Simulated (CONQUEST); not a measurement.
The system is Al.

```
Al
1.0
     2.86351    0.00000    0.00000
     0.00000    2.86351    0.00000
     0.00000    0.00000    4.04961
Al
2
Direct
  0.00000 0.00000 0.00000
  0.50000 0.50000 0.50000
```

* Program: CONQUEST 1.3
* Task: single point
* Functional: PBEsol
* Potentials or basis: PseudoDojo NC PBEsol, DZP, grid cutoff 120 Ha
* k mesh: 9 × 9 × 7
* Occupations: fermi-dirac, width 0.05 eV
* Spin: no spin polarisation

On this cell: pressure -1.2 GPa; largest force zero by symmetry; band gap on the k mesh none (metal or under the smearing width).

The same run follows on a disturbed copy (atoms of the box moved at random, drawn with an rms of 0.05 Å):

```xyz
2
Lattice="2.8635 0.0000 0.0000 0.0000 2.8635 0.0000 0.0000 0.0000 4.0496" Properties=species:S:1:pos:R:3 pbc="T T T"
Al    0.0149    0.0045    0.0469
Al    1.4912    1.4302    2.0107
```

Question: What does the disturbed cell give?

Answer: The energy (extrapolated to zero smearing) moves by +5.6 meV/atom; pressure -1.0 GPa; largest force 0.320 eV/Å; band gap on the k mesh none (metal or under the smearing width).

Forces on the atoms (eV/Å):
```
Al   0.081 -0.010 -0.310
Al  -0.082  0.011  0.309
```

Caveats: the basis of atomic orbitals isn't converged, which shifts pressures, moduli and gaps; the box holds several primitive cells, so bands are folded and the points are those of the box's own zone (some runs); the run breaks the cell's symmetry a little (some runs).

Of two timed runs behind this (PBEsol single point), the shorter took 64 s of wall time and the longer 71 s, on one thread of Intel Xeon Platinum 8259CL (Skylake/Cascade Lake). Launch command: `OMP_NUM_THREADS=1 Conquest`. The hosts were shared, so the times are rough.
